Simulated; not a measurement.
Cell and atoms are relaxed with the symmetry kept. Start:

```cif
data_structure
_symmetry_space_group_name_H-M 'P 1'
_symmetry_Int_Tables_number 1
_cell_length_a 7.7235
_cell_length_b 7.7235
_cell_length_c 3.7606
_cell_angle_alpha 90.000
_cell_angle_beta 90.000
_cell_angle_gamma 151.600
_cell_volume 106.70
loop_
_atom_site_label
_atom_site_type_symbol
_atom_site_fract_x
_atom_site_fract_y
_atom_site_fract_z
_atom_site_occupancy
Zr1 Zr 0.89400 0.10600 0.25000 1
Zr2 Zr 0.10600 0.89400 0.75000 1
Ge1 Ge 0.25000 0.75000 0.25000 1
Ge2 Ge 0.75000 0.25000 0.75000 1
Ge3 Ge 0.55900 0.44100 0.25000 1
Ge4 Ge 0.44100 0.55900 0.75000 1
```

Method: DFT PBE, scalar-relativistic, plane waves, PAW.

Settings: cutoff 420 eV, Γ-centred mesh 10×10×10 on the computed 6-atom cell, Gaussian smearing of 0.10 eV; no spin polarisation.

Question: What does it relax to?

Answer: The volume goes up by 0.70 Å³/atom to 18.48 Å³/atom, and the energy falls by 10.6 meV/atom. Final structure:
```cif
data_structure
_symmetry_space_group_name_H-M 'Cmcm'
_symmetry_Int_Tables_number 63
_cell_length_a 3.8465
_cell_length_b 15.1475
_cell_length_c 3.8064
_cell_angle_alpha 90.000
_cell_angle_beta 90.000
_cell_angle_gamma 90.000
_cell_volume 221.78
loop_
_atom_site_label
_atom_site_type_symbol
_atom_site_symmetry_multiplicity
_atom_site_Wyckoff_symbol
_atom_site_fract_x
_atom_site_fract_y
_atom_site_fract_z
_atom_site_occupancy
Zr1 Zr 4 c 0.00000 0.10480 0.75000 1
Ge1 Ge 4 c 0.50000 0.24975 0.75000 1
Ge2 Ge 4 c 0.00000 0.44045 0.75000 1
```

Cost: 1 run of about 5.8 core-minutes, on Arm Neoverse V2 (shared hosts).